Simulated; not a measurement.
**Sb: the effect of functional**

Crystal: Sb.

```
CELL_PARAMETERS angstrom
3.28605 0.00000 0.00000
-1.64303 2.84581 0.00000
0.00000 0.00000 5.35849
ATOMIC_POSITIONS crystal
Sb 0.66667 0.33333 0.75000
Sb 0.33333 0.66667 0.25000
```

This isn't the form of Sb at room conditions, which is rhombohedral.

The cell isn't the ideal one: volume scaled by 0.94.

Alike in all runs:

| Item | Value |
| --- | --- |
| Program | unnamed code |
| Task | single point |
| Potentials or basis | all-electron LAPW, scalar-relativistic |
| Cutoff | 166 eV (chosen from the basis error) |
| Basis error allowed | 0.001 eV/atom |
| k mesh | 9 × 9 × 5 |
| Occupations | fermi-dirac, width 0.05 eV |
| Spin | no spin polarisation |

| functional | pressure (GPa) |
| --- | --- |
| LDA | 1.4 |
| PBEsol | ? |
| r2SCAN | 5.3 |

What does the run with functional PBEsol give?

Pressure 2.7 GPa.

Cost: 3 timed runs behind this (inputs of 2 atoms) took 4.4 to 5.8 s of wall time each, on one thread of Intel Xeon Platinum 8488C (Sapphire Rapids). The hosts were shared, and the program was a development build.
